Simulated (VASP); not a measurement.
NbRu under changes of volume

One of the cells (15.514 Å³/atom); the others are scaled copies at fixed shape and fractional positions:

```
Ru Nb
1.0
     3.01987    0.00000    0.00000
     0.00000    3.01987    0.00000
     0.00000    0.00000    3.40238
Ru Nb
1 1
Direct
  0.50000 0.50000 0.50000
  0.00000 0.00000 0.00000
```

- Program: VASP 6.6.1
- Functional: PBEsol
- Potentials or basis: VASP PAW PBE potentials, release 64 (Ru_pv, Nb_sv)
- Cutoff: 520 eV
- k mesh: 9 × 9 × 8
- Occupations: fermi-dirac, width 0.05 eV
- Spin: no spin polarisation

```csv
volume (Å³/atom),energy over the lowest point (meV/atom),pressure (GPa)
14.297,80.58,23.6
14.602,?,?
14.906,17.30,10.2
15.514,0.00,-0.8
15.818,5.87,-5.5
16.123,20.19,-9.7
```

Problem. What does the run at 14.602 Å³/atom give?

Solution. Energy over the lowest point 42.58 meV/atom; pressure 16.5 GPa.

Worked out: A Birch-Murnaghan fit of order 3 (a polynomial in V^(-2/3)) to the other rows has its minimum at 15.47 Å³/atom with B0 = V·E''(V) = 254 GPa and B' = 4.2 at fixed shape and positions, which overstates the stiffness. It gives 42.53 meV/atom at 14.602 Å³/atom, against the run's 42.58, and -dE/dV = 16.5 GPa, against 16.5.

Energies are extrapolated to zero smearing.

Caveats: the PAW data sets were made with another functional, which shifts forces and pressure a little.

Run times: 6 timed runs behind this (PBEsol equation of state; inputs of 2 atoms) took 26 to 29 s of wall time each (median 27 s), on one MPI rank of Intel Xeon Platinum 8259CL (Skylake/Cascade Lake). Launch command: `mpirun -np 1 vasp_std > vasp.out`. The hosts were shared with other jobs, which can slow a run.
